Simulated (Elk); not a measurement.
BeSe: equation of state with LDA

BeSe:

```
Se Be
1.0
     0.00000    2.53500    2.53500
     2.53500    0.00000    2.53500
     2.53500    2.53500    0.00000
Se Be
1 1
Direct
  0.75000 0.75000 0.75000
  0.00000 0.00000 0.00000
```

| Property | Result |
| --- | --- |
| Program | Elk 11.2.3 (patched build) |
| Task | equation of state |
| Functional | LDA |
| Potentials or basis | APW+lo converged |
| rgkmax | 10 |
| k mesh | 9 × 9 × 9 |
| Occupations | fermi-dirac, width 0.05 eV |
| Spin | no spin polarisation |

| Property | Result |
| --- | --- |
| Equilibrium volume | 16.41 Å³/atom |
| Bulk modulus | 84 GPa |
| Pressure derivative of the bulk modulus | 3.9 |

Energy against volume, from the lowest point:
```
volume (Å³/atom)  energy (meV/atom)
          15.313              21.23
          15.639              10.01
          15.965               3.07
          16.290               0.00
          16.616               0.44
          16.942               4.08
          17.268              10.60
```

All runs of the series together: 19 min on 2 threads of Intel(R) Xeon(R) Platinum 8259CL CPU @ 2.50GHz (Skylake/Cascade Lake) (shared host).
